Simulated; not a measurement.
## Exchange couplings of RbO (Cmcm)

The source of the geometry is a structure from the Materials Project; atoms and cell stay fixed.

Settings: PBE, 8×8×5 k mesh, Fermi–Dirac smearing of 0.08 eV. PAW means the program on its default frozen-core files. Site moments are integrated in spheres about the atoms.

The input and its command:

```yaml
crystal:
  lattice:
    - [1.969176, -5.267562, 0.0]
    - [1.969176, 5.267562, 0.0]
    - [0.0, 0.0, 4.256499]
  atoms:
    - { symbol: Rb, position: [0.626044, 0.373956, 0.25] }
    - { symbol: Rb, position: [0.373956, 0.626044, 0.75] }
    - { symbol: O, position: [0.91859, 0.08141, 0.25], spin: 1.0 }
    - { symbol: O, position: [0.08141, 0.91859, 0.75], spin: 1.0 }
magnetization:
  spin_polarized: true
kpoints:
  mp_grid: { grid: [8, 8, 5] }
  band_path:
    path:
      - [0.0, 0.0, 0.0]
      - [-0.5, 0.5, 0.0]
      - [-0.2849373342, 0.7150626658, 0.0]
      - [0.2849373342, 0.2849373342, 0.0]
      - [0.0, 0.0, 0.0]
      - [0.0, 0.0, 0.5]
      - [0.2849373342, 0.2849373342, 0.5]
      - [-0.2849373342, 0.7150626658, 0.5]
      - [-0.5, 0.5, 0.5]
    npoints: 8
scf:
  occupations: { method: fermi_dirac, width: 0.08 }
  lower_state_search: "off"
hamiltonian:
  xc: pbe
  pseudopotentials: { kind: paw }
output:
  eigenvalues: false
  eigenstates:
    nscf_kmesh: { grid: [8, 8, 5] }
    top_band: c54
    exchange_couplings: { magnetic: [{ species: O }] }
```

Command: `dft run input.yaml --threads 2 --pin off --max-ram 6144MiB --backend cpu --events-out ev --progress --plain --runs-dir out`

Site moments (μB): Rb1 0.01, Rb2 0.01, O3 0.97, O4 0.97. Cell moment 2.00 μB.

Couplings come from the force theorem (directions of the magnetic atoms constrained, all else relaxed) on a 8×8×5 mesh, with E = −Σ J e_i·e_j over ordered pairs of unit vectors, so positive J favours parallel moments.

```csv
pair,count,J PAW (meV)
O3–O at 2.73 Å,2,+71.50
O3–O at 3.94 Å,2,+0.33
O3–O at 4.26 Å,2,-16.34
O3–O at 4.59 Å,4,-0.05
O3–O at 4.79 Å,4,-0.20
O3–O at 5.62 Å,4,+0.38
O3–O at 5.80 Å,4,+1.03
O3–O at 6.61 Å,2,+3.75
```

Q: What ordering temperature follows for classical moments?

A: 938 K in mean field, and 159 K by Tyablikov's decoupling, from all shells, not only those listed. Mean field overestimates it as a rule, and the couplings show only that this order is stable against small turns, not that no other order lies lower.

The couplings come from one mesh, and their convergence in k wasn't tested.

The runs typed with the search for lower states off end where their start leads. These are results for the start and cell typed. The real compound can order otherwise, in a larger cell, or not at all, since semilocal functionals at zero temperature often overstate magnetism.

Timing: the run behind this (4 atoms in its input) needed 4.1 min of wall time on 2 threads of Arm Neoverse V1, with a peak memory of 1.1 GiB. The host was shared, and the program was a development build.
